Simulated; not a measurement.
The system is MnPt.

```
Pt Mn
1.0
     2.83000    0.00000    0.00000
     0.00000    2.83000    0.00000
     0.00000    0.00000    3.66000
Pt Mn
1 1
Direct
  0.50000 0.50000 0.50000
  0.00000 0.00000 0.00000
```

Base run:

```yaml
Program: an electronic-structure code
Functional: BLYP
Potentials_or_basis: built-in PAW
Cutoff: "420 eV (not typed: the program's choice for these potentials)"
k_mesh: 9 × 9 × 7
Occupations: fermi-dirac, width 0.05 eV
Spin: collinear spin, ferromagnetic start
Starting_moments: "[0.0, 4.0] μB"
```

Its results: band gap on the k mesh none (metal or under the smearing width); pressure 12.9 GPa; net moment 4.06 μB per cell; site moments Pt +0.37; Mn +3.64 μB.

**Question.** The run is repeated on the same cell with these changes: functional from BLYP to r2SCAN; cutoff from 420 eV (not typed: the program's choice for these potentials) to 500 eV (not typed: the program's choice for these potentials). What comes out?

**Answer.** Band gap on the k mesh none (metal or under the smearing width); pressure 4.4 GPa; net moment 4.41 μB per cell; site moments Pt +0.35; Mn +4.04 μB.

Caveats: spin-orbit coupling is left out, which moves the levels of the heavy elements; the PAW data sets come from PBE, with cores solved anew for the run's functional, which leaves a small shift of forces and pressure; the magnetic or orbital state may not be the lowest (some runs).

Wall time of the runs with 2 atoms in the input: BLYP band structure, 6 s on 2 threads of Intel Xeon Platinum 8259CL (Skylake/Cascade Lake); r2SCAN band structure, 24 s on one thread of Intel Xeon at 2.3 GHz. This isn't a like-for-like benchmark. The hosts were shared, so the times are rough. The program was a development build.
